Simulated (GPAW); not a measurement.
Runs of GPAW 26.7.0 on TlBr. Symmetry: Pm-3m, No. 221, cubic system. Conventional cell: a = 3.980 Å, b = 3.980 Å, c = 3.980 Å, α = 90.00°, β = 90.00°, γ = 90.00°. Tl (site symmetry m-3m) is surrounded by 8 Br at 3.45 Å. Br (site symmetry m-3m) is surrounded by 8 Tl at 3.45 Å. 

```csv
task,level,potentials or basis,spin,band path,band points,data set,spin axis theta (degrees),spin axis phi (degrees),gap on the mesh (eV),pressure (GPa),V0 of scaled cells (Å³/atom),B0 (GPa)
band structure,LDA,"JTH PAW 2.0, LDA, pw",off,"GXMGRX,MR",80,"Br jth, Tl jth",-,-,1.67,(a),-,-
equation of state,WC,"PAW data sets generated in the run's folder for this functional, pw",off,-,-,-,-,-,-,-,(b),28
band structure,rSCAN,"GPAW PAW data sets (gpaw-data 1.2.1), pw","SOC, no magnetisation","GXMGRX,MR",80,-,90,45,1.40,0.2,-,-
equation of state,PBEsol,"PAW data sets generated in the run's folder for this functional, pw",off,-,-,-,-,-,-,-,29.92,27
equation of state,vdW-DF-cx,"GPAW PAW data sets (gpaw-data 1.2.1), pw",off,-,-,-,-,-,-,-,30.41,25
band structure,PBEsol,"PAW data sets generated in the run's folder for this functional, pw","SOC, no magnetisation","GXMGRX,MR",80,-,0,0,0.95,-1.2,-,-
```

Alike in all rows: cell as given; k mesh 6 × 6 × 6; cutoff (eV) 600; smearing fermi-dirac 0.05 eV.

Problem. Estimate the missing entries.

Solution. (a) -2.7; (b) 29.79.

Caveats: spin-orbit coupling was added after a scalar SCF, so levels and gaps hold it while energy, forces, pressure and moments don't (some runs); this program's spin-orbit splittings come out too wide for heavy elements (some runs); the PAW data sets were made with another functional, which shifts forces and pressure a little (some runs); the program truncates these outside data sets (some runs); spin-orbit coupling is left out, which as a rule narrows the gap of such compounds by several tenths of an eV (some runs).

A k mesh can miss the band edges, and rows without SOC leave out spin-orbit coupling on Br, Tl.

Wall times with 2 atoms in the input: PBEsol band structure, 44 s; LDA band structure, 54 s; vdW-DF-cx equation of state, 71 s; WC equation of state, 71 s; PBEsol equation of state, 73 s; rSCAN band structure, 2 min. They ran on one thread of Intel Xeon at 2.6 GHz (Ice Lake). Each time covers all that its run computed. The hosts were shared with other jobs, which can slow a run.
